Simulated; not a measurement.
What moves the field gradients of Ti3O?

Cell of run 1: a COD entry, ions relaxed with PBE at fixed cell.

```cif
data_Ti3O
_symmetry_space_group_name_H-M 'P-31c'
_symmetry_Int_Tables_number 163
_cell_length_a 5.1500
_cell_length_b 5.1500
_cell_length_c 9.5600
_cell_angle_alpha 90.000
_cell_angle_beta 90.000
_cell_angle_gamma 120.000
loop_
_atom_site_label
_atom_site_type_symbol
_atom_site_symmetry_multiplicity
_atom_site_Wyckoff_symbol
_atom_site_fract_x
_atom_site_fract_y
_atom_site_fract_z
Ti Ti 12 i 0.3338 0.0058 0.1176
O13 O 2 d 0.6667 0.3333 0.2500
O15 O 2 a 0.0000 0.0000 0.2500
```

One atom of each set is listed.

All runs are DFT with the program (plane waves and PAW, scalar-relativistic unless spin–orbit coupling is named, Γ-centred meshes, Fermi–Dirac smearing where given) in this cell.

Run 1: PBE, gradients read without the response of the cores, atoms relaxed; 420 eV, 8×8×4 k-points, smearing 0.05 eV.
Run 2: r2SCAN, gradients read without the response of the cores, at the relaxed atoms; 500 eV, 8×8×4 k-points, smearing 0.05 eV.
Run 3: PBE, gradients read without the response of the cores, at the relaxed atoms; 300 eV, 8×8×4 k-points, smearing 0.05 eV; this cutoff lies below the one recommended for these PAW files.

```csv
run,Ti V_zz (η),O13 V_zz (η),O15 V_zz (η)
1,1.37 (0.69),-0.34 (0.00),-0.40 (0.00)
```

The results of the other runs, out of order. V_zz in 10²¹ V/m².

| result | Ti V_zz (η) | O13 V_zz (η) | O15 V_zz (η) |
| --- | --- | --- | --- |
| A | 1.29 (0.70) | -0.33 (0.00) | -0.39 (0.00) |
| B | 1.41 (0.74) | -0.49 (0.00) | -0.56 (0.00) |

Question: Which result belongs to which run?

Answer: A is run 3, B is run 2. Taken one at a time, the functional (r2SCAN with its higher cutoff) moves the tensors on these sites by up to 0.16 (largest principal value of the change, on O15), the cutoff by 0.09 (Ti). Without a gap such differences can lie within the error of the k-mesh, so this order isn't firm.

Semilocal functionals can leave a metal where correlation in the d or f shell opens a gap in the real compound, and that would change the values at and beside Ti. In runs 1, 2, 3 there is no gap above 0.1 eV, so the gradients can move by 10 % or more with the k-mesh.

Cost: 3 timed runs behind this (inputs of 16 atoms) took 30 s to 1.8 min of wall time each, on one thread of Intel Xeon Platinum 8375C (Ice Lake). Launch command: `dft run input.yaml --threads 1 --pin off --max-ram 3072MiB --backend cpu --events-out ev --progress --plain --runs-dir out`. The hosts were shared, and the program was a development build.
